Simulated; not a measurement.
## BeTe: relaxation of cell and atoms

Computed with an electronic-structure code, DFT, r2SCAN, all-electron LAPW, scalar-relativistic.

Command: `dft run input.yaml --threads 1 --pin off --max-ram 2048MiB --backend cpu --events-out ev --progress --plain --runs-dir out` The run took 38 s on 1 thread of Arm Neoverse V2, on a shared host, peak memory 0.32 GiB.

```yaml
crystal:
  lattice:
    - [0.0, 2.77, 2.77]
    - [2.77, 0.0, 2.77]
    - [2.77, 2.77, 0.0]
  atoms:
    - { symbol: Be, position: [0.0, 0.0, 0.0] }
    - { symbol: Te, position: [0.25, 0.25, 0.25] }
kpoints:
  mp_grid: { grid: [10, 10, 10] }
scf:
  occupations: { method: fermi_dirac, width: 0.05 }
hamiltonian:
  xc: r2scan
  pseudopotentials: { kind: all_electron, lapw: { basis_error: 0.001 } }
output:
  forces: true
  stress: true
relax:
  f_tol: 0.005
  max_steps: 80
  cell: {}
```

No spin–orbit coupling, which matters for the heavy atoms here.

The geometry is COD entry 9008838, unchecked; take it as a test cell. It differs from other determinations.

Each frame lists the cell vectors (Å), then Cartesian positions (Å); symmetry keeps all forces zero. Free energies count from the first step, -185312.9132 eV.

The walk took 5 evaluations in all; steps that aren't listed are left out.

Step 1: E = 0.0 meV, P = 4.24 GPa

```
cell 0.0000 2.7700 2.7700 2.7700 0.0000 2.7700 2.7700 2.7700 0.0000
Be    0.0000    0.0000    0.0000
Te    1.3850    1.3850    1.3850
```

Step 2: E = -30.9 meV, P = -1.23 GPa

```
cell 0.0000 2.8495 2.8495 2.8495 0.0000 2.8495 2.8495 2.8495 0.0000
Be    0.0000    0.0000    0.0000
Te    1.4247    1.4247    1.4247
```

Q: How does the relaxation end?

A: It converges, with a = 5.658 Å, b = 5.658 Å, c = 5.658 Å, α = 90.00°, β = 90.00°, γ = 90.00° (conventional cell, space group F-43m). The last solve (on a basis chosen afresh for the final cell, so its energy is not quite comparable) gives E = -34.8 meV, P = 0.00 GPa:
```
cell 0.0000 2.8289 2.8289 2.8289 0.0000 2.8289 2.8289 2.8289 0.0000
Be    0.0000    0.0000    0.0000
Te    1.4144    1.4144    1.4144
```
